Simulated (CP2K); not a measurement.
TiRh:

```
CELL_PARAMETERS angstrom
2.98800 0.00000 0.00000
0.00000 2.98800 0.00000
0.00000 0.00000 3.35000
ATOMIC_POSITIONS crystal
Rh 0.00000 0.00000 0.00000
Ti 0.50000 0.50000 0.50000
```

Base run:

```yaml
Program: CP2K 2026.2
Functional: PBEsol
Potentials_or_basis: POTENTIAL_UZH Rh GTH-PBE-q17, Ti GTH-PBE-q12; TZVP-MOLOPT-PBE-GTH basis
Density_cutoff: 9184 eV
k_mesh: 9 × 9 × 8
Occupations: fermi-dirac, width 0.05 eV
Spin: no spin polarisation
```

Its results: band gap on the k mesh none (metal or under the smearing width); pressure -5.8 GPa.

Question: After a change of settings the same cell gave: band gap on the k mesh none (metal or under the smearing width); pressure 4.0 GPa. Which change was it?
A. functional from PBEsol to revPBE
B. functional from PBEsol to PBE
C. functional from PBEsol to OLYP
D. functional from PBEsol to LDA

Answer: A.

revPBE binds less tightly than PBEsol, so the same cell stands under more pressure.

Caveats: the potentials were made for another functional, which shifts forces and pressure; the basis of atomic orbitals isn't converged, which shifts pressures, moduli and gaps.

Time and hardware: 7 timed runs behind this (inputs of 2 atoms) needed 1.7 to 3.7 min of wall time each (median 1.7 min), on one thread of Arm Neoverse V2. Among them: PBE single point, 1.7 min; revPBE single point, 1.8 min. Each time covers all that its run computed. The hosts were shared with other jobs, which can slow a run.
